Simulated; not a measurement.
# CdO (P6_3mc): further runs

One crystal, CdO, is run at these levels: RPBE, r2SCAN; tasks: band structure.

Everything below comes from runs of the program. Logs are shortened: lines on timing, memory, paths and dates and some standing lists are left out, and cuts for length are marked.

**1. The crystal as given**

The structure is hexagonal, space group P6_3mc (No. 186). Conventional cell: a = 3.644 Å, b = 3.644 Å, c = 5.728 Å, α = 90.00°, β = 90.00°, γ = 120.00°. Around Cd (site symmetry 3m) lie 4 O at 2.20 to 2.22 Å. O (site symmetry 3m) has 4 Cd at 2.20 to 2.22 Å as nearest neighbours.

Measurements of this composition are mostly on another form, of space group No. 225.

**2. Band structure, RPBE**

File input.yaml:

```yaml
crystal:
  lattice:
    - [3.6438946123, 0.0, 0.0]
    - [-1.8219473062, 3.155705303, 0.0]
    - [0.0, 0.0, 5.72849411]
  atoms:
    - { symbol: Cd, position: [0.3333333333, 0.6666666667, 0.99866152] }
    - { symbol: Cd, position: [0.6666666667, 0.3333333333, 0.49866152] }
    - { symbol: O, position: [0.3333333333, 0.6666666667, 0.38623848] }
    - { symbol: O, position: [0.6666666667, 0.3333333333, 0.88623848] }
hamiltonian:
  xc: rpbe
  pseudopotentials: { kind: paw }
kpoints:
  mp_grid: { grid: [8, 8, 5] }
  band_path:
    path:
      - [[0.0, 0.0, 0.0], [0.5, 0.0, 0.0], [0.3333333333, 0.3333333333, 0.0], [0.0, 0.0, 0.0], [0.0, 0.0, 0.5], [0.5, 0.0, 0.5], [0.3333333333, 0.3333333333, 0.5], [0.0, 0.0, 0.5]]
      - [[0.5, 0.0, 0.5], [0.5, 0.0, 0.0]]
      - [[0.3333333333, 0.3333333333, 0.0], [0.3333333333, 0.3333333333, 0.5]]
    npoints: 14
scf:
  occupations: { method: fermi_dirac, width: 0.05 }
  n_extra_bands: 10
output:
  forces: true
  stress: true
  eigenvalues: true
  fatbands: false
  write_density: true
  write_potential: true
  elf: true
  volumetric_format: npy
```

Potentials or basis: built-in PAW.

Launch:

```
dft run input.yaml --threads 2 --pin off --max-ram 5632MiB --backend cpu --events-out ev --progress --plain --runs-dir out
```

The program printed:

```text
Warning: RAYON_NUM_THREADS=2 ignored (pool sized by the plan → 2); use --threads N
scf.n_extra_bands = 10 over 26 filled bands (N_el = 52.0): the run solves 36 bands
Engine: dft, aarch64-unknown-linux-gnu
Pseudopotentials: kind: paw
Pseudopotential: Cd, paw, valence charge 20, recommended cutoff 420 eV (normal), Cd.paw
Pseudopotential: O, paw, valence charge 6, recommended cutoff 420 eV (normal), O.paw
Functional definition: RPBE
  parameter kappa = 0.804
  parameter beta = 0.06672455060314922
  exchange = rpbe_x(kappa = kappa, mu = beta*pi^2/3)
  correlation = pbe_c(beta = beta)
Crystal: 4 atoms, lattice volume = 65.872 Å³
Basis set: ecut = 420 eV, 1267 PW (Γ), exchange–correlation on 50×50×80 points (8 copies of the dense FFT grid, shifted against one another)
Bands: 36, of which v1, the nominal top of the filled ones, is band 26 counted from 1 (25 counted from 0)
Symmetry: 12 space group operations
Space group: P63mc (ITA 186), of the structure as read, at distance tolerance 4.0e-5 Å
k-points: 30 of 320 (time reversal used)
Non-local potential: Cd, projectors of the file, l = 0: 3, l = 1: 2, l = 2: 2, l = 3: 1
Non-local potential: O, projectors of the file, l = 0: 2, l = 1: 2, l = 2: 1
PAW form: soft (Blöchl's): semilocal exchange-correlation on the pseudo side does not see the compensation charge
PAW frozen core: Cd, regenerated for the run's functional, and the local potential with it (the file was generated under x = pbe(κ = 0.804, μ = 0.2195149727645171), c = pbe(β = 0.06672455060314922))
PAW frozen core: O, regenerated for the run's functional, and the local potential with it (the file was generated under x = pbe(κ = 0.804, μ = 0.2195149727645171), c = pbe(β = 0.06672455060314922))
PAW one-centre angular grid: Cd, 590 points (default); XC on 64 Gauss nodes
PAW one-centre angular grid: O, 110 points (default); XC on 64 Gauss nodes
Initial density: superposition of atomic densities (neutral atoms: chi_scale 0, normalization atom), corrected by the library's trained network
Initial wavefunctions: pseudopotential atomic-orbital guess
Functional: x = rpbe, c = pbe(β = 0.06672455060314922)
SCF iter   1: F=—  HF=-17662.894487 eV  |F-HF|=—  |Δ(HF+E_count)|=         —  Δρ=6.02e-3  dr2=2.38e-2  ethr=1.77e-3  ⟨swp⟩=5.5  Hψ=4164  notcnv=0  defer=15
preconditioner: auto → Resta (q_TF=auto, 2.623 Å⁻¹)  ε∞=4.0  [insulator: Δε(μ)=0.861 eV  Ē_g=15.921 eV  σ=0.050 eV  W_gap=0.78  n_scr=22 (ndim 8)  ℏωp=27.5 eV  f_vac=0.127  D(μ)=0.11/eV (n_scr^D=0)  ε∞_Penn≈4.0]
SCF iter   2: F=—  HF=-17662.890691 eV  |F-HF|=—  |Δ(HF+E_count)|=   3.80e-3  Δρ=2.35e-3  dr2=1.99e-3  ethr=4.58e-5  ⟨swp⟩=3.0  Hψ=2050  notcnv=0  defer=71
SCF iter   3: F=—  HF=-17662.890484 eV  |F-HF|=—  |Δ(HF+E_count)|=   2.07e-4  Δρ=9.56e-4  dr2=7.02e-4  ethr=3.83e-6  ⟨swp⟩=2.6  Hψ=1402  notcnv=0  defer=71
SCF iter   4: F=—  HF=-17662.890476 eV  |F-HF|=—  |Δ(HF+E_count)|=   7.89e-6  Δρ=3.31e-4  dr2=8.36e-5  ethr=1.35e-6  ⟨swp⟩=1.2  Hψ=1011  notcnv=0  defer=71
SCF iter   5: F=—  HF=-17662.890433 eV  |F-HF|=—  |Δ(HF+E_count)|=   4.31e-5  Δρ=1.06e-4  dr2=7.25e-6  ethr=1.61e-7  ⟨swp⟩=2.2  Hψ=1461  notcnv=0  defer=71
SCF iter   6: F=—  HF=-17662.890455 eV  |F-HF|=—  |Δ(HF+E_count)|=   2.22e-5  Δρ=2.03e-5  dr2=2.28e-7  ethr=1.39e-8  ⟨swp⟩=2.0  Hψ=1538  notcnv=0  defer=71
SCF iter   7: F=-17662.890456 eV  HF=-17662.890456 eV  |F-HF|=6.97e-8  |Δ(HF+E_count)|=   1.25e-6  Δρ=5.01e-6  dr2=1.55e-8  ethr=1.92e-10  ⟨swp⟩=12.8  Hψ=7568  notcnv=0
SCF 1 converged in 7 iterations: F = -17662.890456 eV  dr2 = 1.55e-8
NSCF: frozen V_eff on 129 k-points
SCF converged after 7 iterations
Free energy (F): -17662.890456 eV
Harris-Foulkes:  -17662.890456 eV  (|F-HF|=6.97e-8)
Internal energy: -17662.889213 eV  (E = F + TS)
E sigma→0 (E₀):  -17662.889835 eV
Entropy (-TS):   -0.001243 eV (-0.311 meV/atom)
Fermi energy:    8.984095 eV
--- Per-component energies (eV) ---
  E_band       = -888.131682
  E_kinetic    = 1359.215450
  E_local      = -7342.938450  (includes V_loc(G=0)·N_el)
  E_nonlocal   = 163.123978
  E_hartree    = 3358.443720
  E_xc         = -501.171802
  E_vxc        = -630.043155  (∫ρ·V_xc dr)
  E_paw        = -8504.557536  (= ΣΔE_a)
  E_vpaw       = -1154.385281  (= ΣTr[D̂ρ^β])
  E_aug_tail   = 0.004747  (compensation charges beyond the density's cutoff)
  E_ewald      = -6194.743158
  E_core_change = -0.266162  (= ΣΔE_core)
  E_smearing   = -0.001243  (= −TS)
  E_closure    = 0.000000  (closes the sum)
  Σ components = -17662.890456   (vs F -17662.890456, Δ=0.00e0)
--- Forces (eV/Å), atoms counted from 1 ---
  atom   1  Cd     0.00000000    -0.00000000    -0.01409208
  atom   2  Cd     0.00000000     0.00000000    -0.01409208
  atom   3  O      0.00000000     0.00000000     0.01412612
  atom   4  O     -0.00000000    -0.00000000     0.01412612
  max |Σ_I F_I| component: 6.81e-5 eV/Å
--- Stress (GPa, compression-positive) ---
        6.075588      -0.000000      -0.000000
       -0.000000       6.075588       0.000000
        0.000000      -0.000000       5.911818
  P = ⅓ Tr σ = 6.0210 GPa (60.210 kbar)
--- Band table (eV; the first three rows and the last of 30) ---
  k-point 0: bands = ["-91.2806", "-91.2803", "-52.3910", "-52.3846", "-52.3725", "-52.3725", "-52.3712", "-52.3712", "-7.9913", "-7.7128", "1.9031", "1.9031", "1.9889", "2.0605", "2.0605", "2.6378", "2.6378", "2.8833", "2.8833", "3.0558", "5.0309", "8.2740", "8.2740", "8.7634", "8.8749", "8.9032", "8.9032", "13.0609", "15.7219", "20.7161", "20.7161", "21.4587", "21.4587", "22.0590", "23.2931", "25.4137"]
  k-point 1: bands = ["-91.2806", "-91.2803", "-52.3904", "-52.3853", "-52.3723", "-52.3723", "-52.3714", "-52.3714", "-7.9624", "-7.7368", "1.9085", "1.9085", "2.0029", "2.0359", "2.0359", "2.6705", "2.6705", "2.7680", "2.8694", "2.8694", "5.4814", "7.9968", "8.3353", "8.3353", "8.8446", "8.8446", "9.7521", "12.6799", "16.1476", "20.6960", "20.6960", "20.7648", "21.2684", "21.2684", "23.5954", "25.6833"]
  k-point 2: bands = ["-91.2805", "-91.2804", "-52.3888", "-52.3868", "-52.3720", "-52.3720", "-52.3717", "-52.3717", "-7.8889", "-7.8026", "1.9329", "1.9329", "1.9815", "1.9815", "2.0928", "2.3461", "2.7466", "2.7466", "2.8227", "2.8227", "6.3407", "7.2009", "8.4949", "8.4949", "8.6896", "8.6896", "10.7874", "11.8210", "17.2243", "18.8177", "20.7276", "20.7276", "20.9323", "20.9323", "24.1225", "24.9018"]
  k-point 29: bands = ["-91.2803", "-91.2803", "-52.3879", "-52.3876", "-52.3749", "-52.3746", "-52.3740", "-52.3736", "-7.6704", "-7.6594", "2.1364", "2.1972", "2.2226", "2.4125", "2.6074", "2.6210", "2.7548", "2.7583", "3.2151", "3.2330", "5.5281", "5.6060", "6.6343", "7.0933", "7.8542", "8.0066", "14.8537", "15.3087", "15.9113", "15.9849", "16.8119", "17.2734", "21.8270", "22.2264", "23.1704", "23.9579"]
```

rho_z.tsv:

```text
# z_ang	rho[e/angstrom^3]
# format = dft-planar-average/11
# lattice	3.643894612	0.000000000	0.000000000
# lattice	-1.821947306	3.155705303	0.000000000
# lattice	0.000000000	0.000000000	5.728494110
# sites	4
# site	48	-0.000000000	2.103803535	5.720826635
# site	48	1.821947306	1.051901768	2.856579580
# site	8	-0.000000000	2.103803535	2.212564858
# site	8	1.821947306	1.051901768	5.076811913
0.000000	1.940270e0
0.143212	1.724953e0
0.286425	1.321224e0
0.429637	8.719591e-1
0.572849	5.039147e-1
0.716062	2.700644e-1
[... 32 lines left out ...]
5.442069	1.681662e0
5.585282	1.905733e0
```

It took 11 s on 2 threads of Arm Neoverse V1, shared host; peak memory 0.46 GiB.

Results:

```yaml
Free_energy: -17662.8905 eV
Pressure: 6.0 GPa
Largest_force: 0.014 eV/Å
Band_gap_on_the_k_mesh: none (metal or under the smearing width)
```

Forces in eV/Å, atoms in the order of the input:
```
Cd   0.000  0.000 -0.014
Cd   0.000  0.000 -0.014
O    0.000  0.000  0.014
O    0.000  0.000  0.014
```

Levels at the corners of the path, in eV from the Fermi level:
```tsv
point	band 23	band 24	band 25	band 26	band 27	band 28	band 29	band 30
Γ	-0.71	-0.22	-0.11	-0.08	-0.08	4.08	6.74	11.73
M	-2.31	-1.88	-1.03	-0.82	4.38	5.80	7.12	7.19
K	-3.10	-1.56	-1.56	-1.48	5.96	5.96	6.97	7.63
Γ	-0.71	-0.22	-0.11	-0.08	-0.08	4.08	6.74	11.73
A	-0.39	-0.39	-0.39	-0.39	2.33	2.33	8.98	8.98
L	-1.32	-1.32	-1.10	-1.10	4.91	4.91	6.68	6.68
H	-2.25	-2.25	-1.00	-1.00	6.61	6.61	7.14	7.14
A	-0.39	-0.39	-0.39	-0.39	2.33	2.33	8.98	8.98
L	-1.32	-1.32	-1.10	-1.10	4.91	4.91	6.68	6.68
M	-2.31	-1.88	-1.03	-0.82	4.38	5.80	7.12	7.19
K	-3.10	-1.56	-1.56	-1.48	5.96	5.96	6.97	7.63
H	-2.25	-2.25	-1.00	-1.00	6.61	6.61	7.14	7.14
```

Caveat: the pressure holds a Pulay correction of +0.4 GPa for the finite cutoff; the PAW data sets come from PBE, with cores solved anew for the run's functional, which leaves a small shift of forces and pressure.

**3. Band structure, r2SCAN**

input.yaml: that of step 2 with these lines changed.

```diff
@@ -11,3 +11,3 @@
 hamiltonian:
-  xc: rpbe
+  xc: r2scan
   pseudopotentials: { kind: paw }
@@ -28,6 +28,2 @@
   eigenvalues: true
-  fatbands: false
-  write_density: true
-  write_potential: true
-  elf: true
-  volumetric_format: npy
+  fatbands: true
```

Potentials or basis: built-in PAW.

Launch:

```
dft run input.yaml --threads 2 --pin off --max-ram 5632MiB --backend cpu --events-out ev --progress --plain --runs-dir out
```

Run time: 28 s. Hardware: 2 threads of Arm Neoverse V1, shared host; peak memory 0.55 GiB.

It converged, with:

* Free energy: -17673.0374 eV
* Pressure: -1.2 GPa
* Largest force: 0.008 eV/Å
* Band gap on the k mesh: 0.17 eV, direct
* Band gap along the path: 0.17 eV, direct

Forces in eV/Å, atoms in the order of the input:
```
Cd   0.000  0.000 -0.008
Cd   0.000  0.000 -0.008
O    0.000  0.000  0.008
O    0.000  0.000  0.008
```

Stress tensor (GPa, compression positive):
```
-1.11  0.00  0.00
 0.00 -1.11  0.00
 0.00  0.00 -1.30
```

Levels at the corners of the path, in eV from the valence-band top:
| point | band 22 | band 23 | band 24 | band 25 | band 26 | band 27 | band 28 | band 29 | band 30 | band 31 |
| --- | --- | --- | --- | --- | --- | --- | --- | --- | --- | --- |
| Γ | -0.64 | -0.64 | -0.13 | 0.00 | 0.00 | 0.17 | 4.56 | 7.13 | 12.42 | 12.42 |
| M | -3.05 | -2.27 | -1.84 | -0.98 | -0.75 | 4.87 | 6.10 | 7.53 | 7.75 | 9.67 |
| K | -3.15 | -3.09 | -1.51 | -1.51 | -1.43 | 6.53 | 6.53 | 7.25 | 7.90 | 10.09 |
| Γ | -0.64 | -0.64 | -0.13 | 0.00 | 0.00 | 0.17 | 4.56 | 7.13 | 12.42 | 12.42 |
| A | -2.13 | -0.32 | -0.32 | -0.32 | -0.32 | 2.65 | 2.65 | 9.54 | 9.54 | 12.52 |
| L | -3.51 | -1.27 | -1.27 | -1.05 | -1.05 | 5.32 | 5.32 | 7.16 | 7.16 | 10.89 |
| H | -3.34 | -2.22 | -2.22 | -0.94 | -0.94 | 7.24 | 7.24 | 7.42 | 7.42 | 7.69 |
| A | -2.13 | -0.32 | -0.32 | -0.32 | -0.32 | 2.65 | 2.65 | 9.54 | 9.54 | 12.52 |
| L | -3.51 | -1.27 | -1.27 | -1.05 | -1.05 | 5.32 | 5.32 | 7.16 | 7.16 | 10.89 |
| M | -3.05 | -2.27 | -1.84 | -0.98 | -0.75 | 4.87 | 6.10 | 7.53 | 7.75 | 9.67 |
| K | -3.15 | -3.09 | -1.51 | -1.51 | -1.43 | 6.53 | 6.53 | 7.25 | 7.90 | 10.09 |
| H | -3.34 | -2.22 | -2.22 | -0.94 | -0.94 | 7.24 | 7.24 | 7.42 | 7.42 | 7.69 |

Caveat: the PAW data sets come from PBE, with cores solved anew for the run's functional, which leaves a small shift of forces and pressure. r2SCAN opens gaps a little over a GGA but as a rule still falls short of measured ones.
